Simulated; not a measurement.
# SrO2: shifting one sublattice

This session takes SrO2 and sets out to map the energy as every Sr atom is pushed off its site.

Method: DFT r2SCAN, scalar-relativistic, plane waves, PAW.

**1. The structure to begin with**

The structure is tetragonal, space group I4/mmm (No. 139). Conventional cell: a = 3.550 Å, b = 3.550 Å, c = 6.550 Å, α = 90.00°, β = 90.00°, γ = 90.00°. Sr (site symmetry 4/mmm) is surrounded by 10 O at 2.60 Å. Around O (site symmetry 4mm) lie 1 O at 1.35 Å.

Structure file:

```
CELL_PARAMETERS angstrom
-1.77500 1.77500 3.27500
1.77500 -1.77500 3.27500
1.77500 1.77500 -3.27500
ATOMIC_POSITIONS crystal
Sr 0.00000 0.00000 0.00000
O 0.39700 0.39700 0.00000
O 0.60300 0.60300 0.00000
```

The structure comes from the Crystallography Open Database.

**2. Quick check of gap, pressure and forces**

input.yaml

```yaml
crystal:
  lattice:
    - [-1.775, 1.775, 3.275]
    - [1.775, -1.775, 3.275]
    - [1.775, 1.775, -3.275]
  atoms:
    - { symbol: Sr, position: [0.0, 0.0, 0.0] }
    - { symbol: O, position: [0.397, 0.397, 0.0] }
    - { symbol: O, position: [0.603, 0.603, 0.0] }
basis:
  ecutwfc: 500
kpoints:
  mp_grid: { grid: [8, 8, 8] }
hamiltonian:
  xc: r2scan
scf:
  occupations: { method: gaussian, width: 0.1 }
output:
  forces: true
  stress: true
  eigenvalues: true
```

Log, shortened:

```text
[...]
SCF converged after 6 iterations
Free energy (F): -4693.052809 eV
[...]
E sigma→0 (E₀):  -4693.052809 eV
Fermi energy:    10.209497 eV
[...]
--- Forces (eV/Å), atoms counted from 1 ---
  atom   1  Sr     0.00000000     0.00000000     0.00000000
  atom   2  O     -0.00000000     0.00000000    -4.93692103
  atom   3  O      0.00000000    -0.00000000     4.93692103
[...]
--- Stress (GPa, compression-positive) ---
       -0.306059      -0.000000      -0.000000
       -0.000000      -0.306059      -0.000000
       -0.000000       0.000000      23.790440
  P = ⅓ Tr σ = 7.7261 GPa (77.261 kbar)
--- Band table (eV; the first three rows and the last of 59) ---
  k-point 0: bands = ["-26.3120", "-15.5602", "-7.5168", "-7.5168", "-7.4938", "-6.2122", "1.2635", "3.6915", "3.6915", "7.6177", "7.6177", "12.6721", "13.8073", "16.4683", "16.7602"]
[...]
```

Run time: 10 s. Hardware: 1 thread of an Arm CPU, shared host; peak memory 0.52 GiB.

No relaxation comes first: the listed cell is the starting point.

**3. The undisturbed cell**

input.yaml, as its differences from that of step 2:

```diff
@@ -12,3 +12,3 @@
 kpoints:
-  mp_grid: { grid: [8, 8, 8] }
+  mp_grid: { grid: [10, 10, 10] }
 hamiltonian:
@@ -16,3 +16,3 @@
 scf:
-  occupations: { method: gaussian, width: 0.1 }
+  occupations: { method: gaussian, width: 0.05 }
 output:
```

Log, shortened:

```text
Warning: RAYON_NUM_THREADS=1 ignored (pool sized by the plan → 1); use --threads N
[...]
Pseudopotentials: kind: paw
Pseudopotential: Sr, paw, valence charge 10, recommended cutoff 500 eV (meta_gga), Sr.paw
Pseudopotential: O, paw, valence charge 6, recommended cutoff 500 eV (meta_gga), O.paw
Functional definition: r2SCAN
[...]
Crystal: 3 atoms, lattice volume = 41.273 Å³
Basis set: ecut = 500 eV, 1071 PW (Γ), exchange–correlation on 128×128×128 points (64 copies of the dense FFT grid, shifted against one another)
Bands: 15, of which v1, the nominal top of the filled ones, is band 11 counted from 1 (10 counted from 0)
Symmetry: 16 space group operations
Space group: I4/mmm (ITA 139), of the structure as read, at distance tolerance 3.5e-5 Å
k-points: 102 of 1000
[...]
SCF iter   1: F=—  HF=-4692.957201 eV  |F-HF|=—  |Δ(HF+E_count)|=         —  Δρ=9.66e-3  dr2=3.48e-2  dr2_τ=1.99e-1  ethr=1.77e-3  ⟨swp⟩=6.9  Hψ=10827  notcnv=0
[...]
SCF iter   6: F=-4693.052814 eV  HF=-4693.052814 eV  |F-HF|=1.52e-8  |Δ(HF+E_count)|=   7.42e-7  Δρ=1.12e-5  dr2=1.68e-8  dr2_τ=6.61e-9  ethr=4.55e-10  ⟨swp⟩=7.4  Hψ=8718  notcnv=0
[...]
SCF converged after 6 iterations
Free energy (F): -4693.052814 eV
[...]
E sigma→0 (E₀):  -4693.052814 eV
Fermi energy:    10.208540 eV
[...]
--- Forces (eV/Å), atoms counted from 1 ---
  atom   1  Sr     0.00000000     0.00000000     0.00000000
  atom   2  O     -0.00000000    -0.00000000    -4.93689918
  atom   3  O      0.00000000     0.00000000     4.93689918
[...]
--- Stress (GPa, compression-positive) ---
       -0.306294      -0.000000      -0.000000
       -0.000000      -0.306294       0.000000
       -0.000000       0.000000      23.790142
  P = ⅓ Tr σ = 7.7259 GPa (77.259 kbar)
--- Band table (eV; the first three rows and the last of 102) ---
  k-point 0: bands = ["-26.3120", "-15.5603", "-7.5168", "-7.5168", "-7.4938", "-6.2122", "1.2635", "3.6915", "3.6915", "7.6177", "7.6177", "12.6721", "13.8073", "16.4683", "16.7602"]
[...]
```

It took 16 s on 1 thread of an Arm CPU, shared host; peak memory 0.55 GiB.

The reference gives a free energy of -4693.0528 eV, pressure 7.73 GPa, largest force 4.937 eV/Å and gap on the mesh 2.71 eV.

**4. Next: shifting one sublattice**

Every Sr atom is moved by x along the Cartesian unit vector (0.577, 0.577, 0.577); the cell and all other atoms stay fixed. Forces below are components along that vector, summed over the moved atoms.

**5. Point x = -0.500 Å**

input.yaml, as its differences from that of step 3:

```diff
@@ -6,3 +6,3 @@
   atoms:
-    - { symbol: Sr, position: [0.0, 0.0, 0.0] }
+    - { symbol: Sr, position: [-0.125389479, -0.125389479, -0.1626338786] }
     - { symbol: O, position: [0.397, 0.397, 0.0] }
```

Log, shortened:

```text
Warning: RAYON_NUM_THREADS=1 ignored (pool sized by the plan → 1); use --threads N
[...]
Pseudopotentials: kind: paw
Pseudopotential: Sr, paw, valence charge 10, recommended cutoff 500 eV (meta_gga), Sr.paw
Pseudopotential: O, paw, valence charge 6, recommended cutoff 500 eV (meta_gga), O.paw
Functional definition: r2SCAN
[...]
Crystal: 3 atoms, lattice volume = 41.273 Å³
Basis set: ecut = 500 eV, 1071 PW (Γ), exchange–correlation on 128×128×128 points (64 copies of the dense FFT grid, shifted against one another)
Bands: 15, of which v1, the nominal top of the filled ones, is band 11 counted from 1 (10 counted from 0)
Symmetry: 2 space group operations
Space group: Cm (ITA 8), of the structure as read, at distance tolerance 3.5e-5 Å
k-points: 282 of 1000 (time reversal used)
[...]
SCF iter   1: F=—  HF=-4692.333567 eV  |F-HF|=—  |Δ(HF+E_count)|=         —  Δρ=9.25e-3  dr2=2.42e-2  dr2_τ=2.16e-1  ethr=1.77e-3  ⟨swp⟩=7.0  Hψ=30980  notcnv=0
[...]
SCF iter   7: F=-4692.447616 eV  HF=-4692.447616 eV  |F-HF|=1.61e-9  |Δ(HF+E_count)|=   1.87e-7  Δρ=6.63e-6  dr2=1.13e-8  dr2_τ=2.48e-9  ethr=4.55e-10  ⟨swp⟩=6.8  Hψ=23109  notcnv=0
[...]
SCF converged after 7 iterations
Free energy (F): -4692.447616 eV
[...]
E sigma→0 (E₀):  -4692.447616 eV
Fermi energy:    10.595959 eV
[...]
--- Forces (eV/Å), atoms counted from 1 ---
  atom   1  Sr     2.33191126     2.33191126     0.93099449
  atom   2  O     -1.82461935    -1.82461935    -5.21945444
  atom   3  O     -0.50724083    -0.50724083     4.28843180
[...]
--- Stress (GPa, compression-positive) ---
       12.360548      12.259782       1.075368
       12.259782      12.360548       1.075368
        1.075368       1.075368      29.070979
  P = ⅓ Tr σ = 17.9307 GPa (179.307 kbar)
--- Band table (eV; the first three rows and the last of 282) ---
  k-point 0: bands = ["-26.0531", "-15.8311", "-7.5477", "-7.3249", "-7.1953", "-6.3198", "1.2472", "3.1252", "3.6130", "7.4741", "7.5608", "13.5209", "13.5714", "15.9814", "16.6267"]
[...]
```

Run time: 70 s. Hardware: 1 thread of an Arm CPU, shared host; peak memory 0.7 GiB.

**6. At x = 0.375 Å**

input.yaml, as its differences from that of step 5:

```diff
@@ -6,3 +6,3 @@
   atoms:
-    - { symbol: Sr, position: [-0.125389479, -0.125389479, -0.1626338786] }
+    - { symbol: Sr, position: [0.0940421092, 0.0940421092, 0.121975409] }
     - { symbol: O, position: [0.397, 0.397, 0.0] }
```

Log, shortened:

```text
Warning: RAYON_NUM_THREADS=1 ignored (pool sized by the plan → 1); use --threads N
[...]
Pseudopotentials: kind: paw
Pseudopotential: Sr, paw, valence charge 10, recommended cutoff 500 eV (meta_gga), Sr.paw
Pseudopotential: O, paw, valence charge 6, recommended cutoff 500 eV (meta_gga), O.paw
Functional definition: r2SCAN
[...]
Crystal: 3 atoms, lattice volume = 41.273 Å³
Basis set: ecut = 500 eV, 1071 PW (Γ), exchange–correlation on 128×128×128 points (64 copies of the dense FFT grid, shifted against one another)
Bands: 15, of which v1, the nominal top of the filled ones, is band 11 counted from 1 (10 counted from 0)
Symmetry: 2 space group operations
Space group: Cm (ITA 8), of the structure as read, at distance tolerance 3.5e-5 Å
k-points: 282 of 1000 (time reversal used)
[...]
SCF iter   1: F=—  HF=-4692.655299 eV  |F-HF|=—  |Δ(HF+E_count)|=         —  Δρ=9.42e-3  dr2=2.81e-2  dr2_τ=2.08e-1  ethr=1.77e-3  ⟨swp⟩=6.9  Hψ=30494  notcnv=0
[...]
SCF iter   7: F=-4692.761920 eV  HF=-4692.761920 eV  |F-HF|=2.42e-8  |Δ(HF+E_count)|=   5.30e-7  Δρ=1.42e-5  dr2=2.51e-8  dr2_τ=9.87e-9  ethr=4.55e-10  ⟨swp⟩=7.0  Hψ=24331  notcnv=0
[...]
SCF converged after 7 iterations
Free energy (F): -4692.761920 eV
[...]
E sigma→0 (E₀):  -4692.761920 eV
Fermi energy:    10.437973 eV
[...]
--- Forces (eV/Å), atoms counted from 1 ---
  atom   1  Sr    -1.34085326    -1.34085326    -0.59072182
  atom   2  O      0.34977772     0.34977772    -4.53064650
  atom   3  O      0.99105365     0.99105365     5.12156078
[...]
--- Stress (GPa, compression-positive) ---
        6.434485       6.513255       0.782894
        6.513255       6.434485       0.782894
        0.782882       0.782882      26.685406
  P = ⅓ Tr σ = 13.1848 GPa (131.848 kbar)
--- Band table (eV; the first three rows and the last of 282) ---
  k-point 0: bands = ["-26.1544", "-15.7120", "-7.4530", "-7.3837", "-7.3307", "-6.3479", "1.2504", "3.3562", "3.6240", "7.5211", "7.6067", "13.1515", "13.6848", "16.2163", "16.8040"]
[...]
```

Run time: 69 s. Hardware: 1 thread of an Arm CPU, shared host; peak memory 0.7 GiB.

**7. x = -0.250 Å**

input.yaml, as its differences from that of step 6:

```diff
@@ -6,3 +6,3 @@
   atoms:
-    - { symbol: Sr, position: [0.0940421092, 0.0940421092, 0.121975409] }
+    - { symbol: Sr, position: [-0.0626947395, -0.0626947395, -0.0813169393] }
     - { symbol: O, position: [0.397, 0.397, 0.0] }
```

Log, shortened:

```text
Warning: RAYON_NUM_THREADS=1 ignored (pool sized by the plan → 1); use --threads N
[...]
Pseudopotentials: kind: paw
Pseudopotential: Sr, paw, valence charge 10, recommended cutoff 500 eV (meta_gga), Sr.paw
Pseudopotential: O, paw, valence charge 6, recommended cutoff 500 eV (meta_gga), O.paw
Functional definition: r2SCAN
[...]
Crystal: 3 atoms, lattice volume = 41.273 Å³
Basis set: ecut = 500 eV, 1071 PW (Γ), exchange–correlation on 128×128×128 points (64 copies of the dense FFT grid, shifted against one another)
Bands: 15, of which v1, the nominal top of the filled ones, is band 11 counted from 1 (10 counted from 0)
Symmetry: 2 space group operations
Space group: Cm (ITA 8), of the structure as read, at distance tolerance 3.5e-5 Å
k-points: 282 of 1000 (time reversal used)
[...]
SCF iter   1: F=—  HF=-4692.838537 eV  |F-HF|=—  |Δ(HF+E_count)|=         —  Δρ=9.53e-3  dr2=3.14e-2  dr2_τ=2.03e-1  ethr=1.77e-3  ⟨swp⟩=6.8  Hψ=30230  notcnv=0
[...]
SCF iter   7: F=-4692.939112 eV  HF=-4692.939112 eV  |F-HF|=4.65e-8  |Δ(HF+E_count)|=   2.98e-8  Δρ=1.40e-5  dr2=6.07e-8  dr2_τ=9.67e-9  ethr=4.55e-10  ⟨swp⟩=6.5  Hψ=22259  notcnv=0
[...]
SCF converged after 7 iterations
Free energy (F): -4692.939112 eV
[...]
E sigma→0 (E₀):  -4692.939112 eV
Fermi energy:    10.314474 eV
[...]
--- Forces (eV/Å), atoms counted from 1 ---
  atom   1  Sr     0.70654981     0.70654981     0.33448943
  atom   2  O     -0.48077245    -0.48077245    -5.05149643
  atom   3  O     -0.22578123    -0.22578123     4.71638145
[...]
--- Stress (GPa, compression-positive) ---
        2.564388       2.770854       0.402282
        2.770854       2.564388       0.402282
        0.402277       0.402277      25.045941
  P = ⅓ Tr σ = 10.0582 GPa (100.582 kbar)
--- Band table (eV; the first three rows and the last of 282) ---
  k-point 0: bands = ["-26.2381", "-15.6277", "-7.4660", "-7.4402", "-7.4323", "-6.2925", "1.2561", "3.5361", "3.6536", "7.5696", "7.6205", "12.8858", "13.7569", "16.3899", "16.7242"]
[...]
```

It took 68 s on 1 thread of an Arm CPU, shared host; peak memory 0.7 GiB.

**8. All points together**

All points in order; energies are free energies above the reference cell:

```tsv
x (Å)	ΔE (meV/cell)	force on the moved atoms (eV/Å)	pressure (GPa)	gap on the mesh (eV)
-0.500	605.2	3.230	17.9	3.85
-0.250	113.7	1.009	10.1	3.00
0.000	0.0	0.000	7.7	2.71
0.375	290.9	-1.889	13.2	3.35
```

**9. Outcome**

```
                                                        quantity       value
force constant along x, from the points at -0.250, 0 and 0.375 Å  4.44 eV/Å²
```

What this shows: The step of 0.38 Å is wide, so anharmonic terms mix in. No sampled point lies below the undisturbed cell. The gap on the mesh stays between 2.71 and 3.85 eV.
